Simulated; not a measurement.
Crystal: CrAgO2.

```
CELL_PARAMETERS angstrom
1.49250 0.86170 6.17000
-1.49250 0.86170 6.17000
0.00000 -1.72339 6.17000
ATOMIC_POSITIONS crystal
Ag 0.00000 0.00000 0.00000
Cr 0.50000 0.50000 0.50000
O 0.88810 0.88810 0.88810
O 0.11190 0.11190 0.11190
```

| Property | Result |
| --- | --- |
| Program | unnamed code |
| Task | single point |
| Functional | PBEsol |
| Potentials or basis | built-in PAW |
| Cutoff | 420 eV (not typed: the program's choice for these potentials) |
| k mesh | 10 × 10 × 10 |
| Occupations | fermi-dirac, width 0.05 eV |
| Spin | collinear spin, ferromagnetic start |
| Starting moments | [0.0, 3.0, 0.0, 0.0] μB |

On this cell: pressure -3.4 GPa; largest force 0.667 eV/Å; net moment 3.00 μB per cell; site moments Ag +0.02; Cr +2.40; O +0.00 μB; band gap on the k mesh 0.50 eV, indirect (least direct gap 0.81 eV).

The same run follows on a disturbed copy (atoms moved at random, drawn with an rms of 0.05 Å):

```
Ag Cr O
1.0
     1.49250    0.86170    6.17000
    -1.49250    0.86170    6.17000
     0.00000   -1.72339    6.17000
Ag Cr O
1 1 2
Direct
  0.01574 0.97568 0.00447
  0.49167 0.49621 0.51005
  0.88017 0.89371 0.89005
  0.10871 0.11381 0.10817
```

Q: What changes?

A: The energy moves by +8.9 meV/atom; pressure -3.7 GPa; largest force 1.037 eV/Å; net moment 3.00 μB per cell; site moments Ag +0.01; Cr +2.38; O +0.00, -0.00 μB; band gap on the k mesh 0.57 eV, indirect (least direct gap 0.82 eV).

Forces on the atoms (eV/Å):
```
Ag  -0.117  0.036  0.198
Cr  -0.130  0.374 -0.111
O    0.187 -0.151 -1.009
O    0.060 -0.260  0.922
```

Stress tensor (GPa, compression positive):
```
-4.68 -0.15  0.46
-0.15 -4.37  0.36
 0.46  0.36 -2.16
```

Caveats: a cell with one magnetic atom can't hold antiferromagnetic order, which such compounds often take; the PAW data sets come from PBE, with cores solved anew for the run's functional, which leaves a small shift of forces and pressure.

A k mesh can miss the band edges.

Of two timed runs behind this (PBEsol single point; inputs of 4 atoms), the shorter took 12 s of wall time and the longer 99 s, on one thread of Intel Xeon at 2.3 GHz. Launch command: `dft run input.yaml --threads 1 --pin off --max-ram 3584MiB --backend cpu --events-out ev --progress --plain --runs-dir out`. The hosts were shared with other jobs. The program was a development build.
